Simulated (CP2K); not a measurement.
HgS under changes of volume

One of the cells (21.736 Å³/atom); the others are scaled copies at fixed shape and fractional positions:

```
Hg S
1.0
     3.94674    0.00000    0.00000
     1.97337    3.41798    0.00000
     1.97337    1.13933    3.22250
Hg S
1 1
Direct
  0.00000 0.00000 0.00000
  0.50000 0.50000 0.50000
```

Measurements of this composition are mostly on another form, of space group No. 152.

```yaml
Program: CP2K 2026.2
Functional: LDA
Potentials_or_basis: GTH_POTENTIALS Hg GTH-PADE-q12, S GTH-PADE-q6; TZVP-MOLOPT-PBE-GTH basis
Density_cutoff: 6123 eV
k_mesh: 8 × 8 × 8
Occupations: fermi-dirac, width 0.01 eV
Spin: no spin polarisation
```

```tsv
volume (Å³/atom)	energy over the lowest point (meV/atom)	pressure (GPa)
20.431	0.00	-2.8
20.866	9.79	-4.4
21.301	23.50	-5.7
21.736	40.61	-6.9
22.170	60.70	-7.9
22.605	83.38	-8.8
23.040	?	?
```

Problem. What does the run at 23.040 Å³/atom give?

Solution. Energy over the lowest point 108.29 meV/atom; pressure -9.5 GPa.

Worked out: A Birch-Murnaghan fit of order 3 (a polynomial in V^(-2/3)) to the other rows has no minimum within the range. It gives 108.33 meV/atom at 23.040 Å³/atom, against the run's 108.29, and -dE/dV = -9.6 GPa, against -9.5.

Energies are extrapolated to zero smearing.

Caveats: the basis of atomic orbitals isn't converged, which shifts pressures, moduli and gaps.

Run times: 7 timed runs behind this (LDA single point; inputs of 2 atoms) took 24 to 34 s of wall time each (median 30 s), on one thread of Arm Neoverse V2. Launch command: `OMP_NUM_THREADS=1 cp2k.psmp -i hgs_eos.inp -o hgs_eos.out`. The hosts were shared with other jobs, which can slow a run.
